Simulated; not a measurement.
A 3-atom cell of WN₂ (P-6m2) from a materials database, relaxed with r2SCAN. It is hexagonal, P-6m2 (No. 187); a = 2.910 Å, c = 3.893 Å in the conventional setting, 9.52 Å³ an atom. W has 6 N at 2.09 Å and 6 W at 2.91 Å; N has 1 N at 1.42 Å and 3 W at 2.09 Å.

```cif
data_structure
_symmetry_space_group_name_H-M 'P 1'
_symmetry_Int_Tables_number 1
_cell_length_a 2.9100
_cell_length_b 2.9100
_cell_length_c 3.8928
_cell_angle_alpha 90.000
_cell_angle_beta 90.000
_cell_angle_gamma 120.000
_cell_volume 28.55
loop_
_atom_site_label
_atom_site_type_symbol
_atom_site_fract_x
_atom_site_fract_y
_atom_site_fract_z
_atom_site_occupancy
W1 W 0.66667 0.33333 0.50000 1
N1 N 0.00000 0.00000 0.81805 1
N2 N 0.00000 0.00000 0.18195 1
```

The questions ask for values computed with an electronic-structure code on this geometry. Calculated for a static, non-magnetic cell.

Q: What gap does PBE give, and where are the band edges?

A: The PBE gap is indirect, 1.12 eV (H to H–A (0.20 of the way from H)), below the direct gap of 1.41 eV at H–A (0.10 of the way from H).

Q: What does LDA give for the gap (12×12×6 mesh)?

A: With LDA the valence top lies at H and the conduction bottom at H–A (0.20 of the way from H), 1.16 eV higher; the smallest vertical gap, at H–A (0.10 of the way from H), is 1.45 eV. The gap differs by +0.04 eV from PBE's.

Q: How does the gap change from PBE to PBE+SOC (12×12×6)?

A: PBE+SOC gives an indirect gap of 0.86 eV, from H to H–A (0.20 of the way from H); the least direct gap is 1.10 eV at H–A (0.10 of the way from H). The gap differs by -0.26 eV from PBE's.

Q: What does G0W0@PBE with 211 empty bands, a screening cutoff of 220 eV and a 6×6×4 mesh give?

A: 1.40 eV (the shift on the mesh added to PBE's least gap). Over the mesh points the PBE gap of 1.28 eV becomes a quasiparticle gap of 1.56 eV (H to K), a change of +0.28 eV. Renormalisation factors Z lie between 0.73 and 0.78. G0W0 here is at a finite number of bands, screening cutoff and k mesh, not at the basis limit.

Q: Roughly how does the cost of the HSE06 run (9×9×4) compare with r2SCAN's (12×12×6)?

A: About 14 times as much (70 core-seconds against 5 core-seconds, on 2 threads of Intel(R) Xeon(R) 6975P-C (Granite Rapids), on a shared host).

Q: What are ε∞ and the Born charges with PBE?

A: ε∞: 15.11 along x and y, 10.94 along z. Born charges, averaged over directions: W +0.15, N -0.08 e.

Q: Relaxed again with PBEsol, is the cell stable at the zone centre, and where do its optical modes lie?

A: The zone-centre optical frequencies run from 563 to 1092 cm⁻¹, none imaginary (the rest of the zone wasn't tested). The long-range field leaves the highest mode where it is. The program warns that the force constants, and all that is formed from them, aren't settled on this k mesh.

Only the levels marked +SOC include spin-orbit coupling.

Where an edge lies off the special points, it is a point of the mesh or the k point where a search put PBE's edge or least direct gap, reused for the other functionals, whose own edges may lie a little apart; PBE's own value is read along its path and can be a few hundredths of an eV high.

The meshes of the hybrids are coarse, so their gaps aren't converged to the digits shown.

Set aside, since their points miss a band edge that the other levels read or their mesh is too coarse: LC-ωPBE.
